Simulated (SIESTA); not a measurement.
Al2O3:

```xyz
5
Lattice="3.0175 0.0000 0.0000 -1.5087 2.6132 0.0000 0.0000 0.0000 7.5746" Properties=species:S:1:pos:R:3 pbc="T T T"
Al    0.0000    0.0000    5.4693
Al    0.0000    0.0000    2.1054
O     0.0000    0.0000    3.7873
O     1.5087    0.8711    6.0638
O     0.0000    1.7421    1.5108
```

Measurements of this composition are mostly on another form, of space group No. 167.

- Program: SIESTA 5.4.2
- Task: single point
- Functional: PBE
- Potentials or basis: PseudoDojo 0.4 standard (PBE files)
- Basis: DZP (energy shift 0.003 Ry)
- Grid cutoff: 800 Ry
- Energy shift: 0.003 Ry
- k mesh: 10 × 10 × 4
- Occupations: fermi-dirac, width 0.05 eV
- Spin: no spin polarisation

On this cell: pressure 0.7 GPa; largest force 0.287 eV/Å; band gap on the k mesh 2.18 eV, indirect (least direct gap 2.18 eV).

The same run follows on a disturbed copy (atoms moved at random, drawn with an rms of 0.05 Å):

```
Al O
1.0
     3.01748    0.00000    0.00000
    -1.50874    2.61322    0.00000
     0.00000    0.00000    7.57464
Al O
2 3
Direct
  0.00098 0.99982 0.71707
  0.00858 0.00974 0.28346
  0.00013 0.99387 0.50134
  0.68815 0.33219 0.80150
  0.32909 0.66704 0.19627
```

Problem. What changes?

Solution. The energy moves by +22.4 meV/atom; pressure 2.7 GPa; largest force 2.330 eV/Å; band gap on the k mesh 2.87 eV, indirect (least direct gap 2.87 eV).

Forces on the atoms (eV/Å):
```
Al   0.756 -0.105  2.201
Al  -0.250 -0.228 -1.819
O    0.027 -0.058 -0.671
O   -0.805  0.123 -0.244
O    0.273  0.267  0.532
```

Stress tensor (GPa, compression positive):
```
-2.61 -1.75 -2.12
-1.75 -2.19 -0.32
-2.12 -0.32 13.00
```

Caveats: the basis of atomic orbitals isn't converged, which shifts pressures, moduli and gaps.

A k mesh can miss the band edges.

Cost: of two timed runs behind this (PBE single point; inputs of 5 atoms), the shorter took 2.8 min of wall time and the longer 3 min, on one thread of Arm Neoverse V2. Launch command: `siesta Al2O3.fdf > Al2O3.out 2>&1`. The hosts were shared with other jobs, which can slow a run.
